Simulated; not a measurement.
A plane-wave DFT run (scalar-relativistic PAW potentials unless the input names others): input and command.

```yaml
crystal:
  lattice:
    - [4.1319170352, 0.0, 0.0]
    - [-2.0659585176, 3.7492717179, 0.0]
    - [0.0, 0.0, 9.6825792265]
  atoms:
    - { symbol: Br, position: [0.3346730531, 0.6693461161, 0.0721324445], spin: 2.0 }
    - { symbol: Br, position: [0.6653269469, 0.3306538839, 0.5721324445] }
    - { symbol: Cl, position: [0.3439192595, 0.687838529, 0.3028675555] }
    - { symbol: Cl, position: [0.6560807405, 0.312161471, 0.8028675555] }
basis:
  ecutwfc: 420
kpoints:
  mp_grid: { grid: [9, 9, 4] }
hamiltonian:
  xc: pbe
scf:
  occupations: { method: gaussian, width: 0.02 }
  max_iter: 75
output:
  forces: true
  eigenvalues: true
  stress: true
```

```bash
dft run input.yaml --threads 1 --pin off --max-ram 1331MiB --backend cpu --events-out ev --progress --plain --runs-dir out
```

Will this input run?

The program refuses it, because of a moment without spin polarisation (crystal.atoms[0].spin: not typed → 2.0). Without that key it is accepted.

Abridged log:
```
Error: inconsistent input (magnetization.spin_polarized): false but per-atom `spin:`, `per_species`, `initial_magnetization`, `magnetic_field`, or `spin_locking` is set
```